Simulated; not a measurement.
MnO: the effect of fixed moment

MnO:

```
Mn O
1.0
     0.00000    2.22200    2.22200
     2.22200    0.00000    2.22200
     2.22200    2.22200    0.00000
Mn O
1 1
Direct
  0.00000 0.00000 0.00000
  0.50000 0.50000 0.50000
```

Alike in all runs:

- Program: an electronic-structure code
- Task: single point
- Functional: PBE
- Potentials or basis: built-in PAW
- Cutoff: 420 eV (not typed: the program's choice for these potentials)
- k mesh: 9 × 9 × 9
- Occupations: fermi-dirac, width 0.05 eV

Task: One run gave: energy over the lowest run 698.9 meV/atom; pressure -29.4 GPa. Which fixed moment did it use?
A. 2
B. 8
C. 1
D. 3
E. 0

Result: A.

| fixed moment | spin | starting moments | energy over the lowest run (meV/atom) | pressure (GPa) |
| --- | --- | --- | --- | --- |
| 0 | collinear spin, program default start | - | 1060.7 | -33.8 |
| 1 | collinear spin, ferromagnetic start | [1.0, 0.0] μB | 858.8 | -24.8 |
| 2 | collinear spin, ferromagnetic start | [2.0, 0.0] μB | 698.9 | -29.4 |
| 3 | collinear spin, ferromagnetic start | [3.0, 0.0] μB | 373.0 | -23.2 |
| 4 | collinear spin, ferromagnetic start | [4.0, 0.0] μB | 81.4 | -12.5 |
| 5 | collinear spin, ferromagnetic start | [5.0, 0.0] μB | 0.0 | 5.1 |
| 6 | collinear spin, ferromagnetic start | [6.0, 0.0] μB | 1799.4 | 38.0 |
| 8 | collinear spin, ferromagnetic start | [8.0, 0.0] μB | 7033.7 | 119.7 |

Caveats: the total moment is fixed, so each spin has its own Fermi level; the thresholds are loose for stress; a cell with one magnetic atom can't hold antiferromagnetic order, which such compounds often take (some runs); the pressure on the cell as given is tens of GPa (some runs).

Run times: 8 timed runs behind this (PBE single point; inputs of 2 atoms) needed 0.68 to 2.5 s of wall time each (median 1.1 s), on 2 threads of Arm Neoverse V2. Launch command: `dft run input.yaml --threads 2 --pin off --max-ram 5632MiB --backend cpu --events-out ev --progress --plain --runs-dir out`. The hosts were shared, and the program was a development build.
